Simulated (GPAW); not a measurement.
The system is ScS.

```
Sc S
1.0
     0.00000    2.58300    2.58300
     2.58300    0.00000    2.58300
     2.58300    2.58300    0.00000
Sc S
1 1
Direct
  0.50000 0.50000 0.50000
  0.00000 0.00000 0.00000
```

```yaml
Program: GPAW 26.7.0
Task: relaxation of cell and atoms
Functional: LDA
Potentials_or_basis: the program's PAW data sets (release 1.2.1) made for this functional
Cutoff: 600 eV
Basis: pw
k_mesh: 9 × 9 × 9
Occupations: fermi-dirac, width 0.05 eV
Spin: no spin polarisation
```

At the start: pressure -4.5 GPa; volume 17.23 Å³/atom.

**Question.** Where does the relaxation end?

**Answer.** Over 3 steps the energy falls by 9.9 meV/atom and the volume is 16.51 Å³/atom (-4.2 %); space group Fm-3m (No. 225, to 0.05 Å).

Step by step:
```
step  energy change (eV)  largest force (eV/Å)  pressure (GPa)  volume (Å³)
   1              0.0000                0.0000           -4.48        34.47
   2             -0.0086                0.0000           -3.43        34.11
   3             -0.0197                0.0000            0.18        33.03
```

Final structure:
```
Sc S
1.0
     0.00000    2.54654    2.54654
     2.54654    0.00000    2.54654
     2.54654    2.54654    0.00000
Sc S
1 1
Cartesian
  2.5465 2.5465 2.5465
  0.0000 0.0000 0.0000
```

Caveat: the real-space grid changes only in steps as the cell moves.

Time and hardware: the LDA cell relaxation behind this (2 atoms in its input) took 48 s on one thread of Arm Neoverse V1. The host was shared with other jobs, which can slow a run.
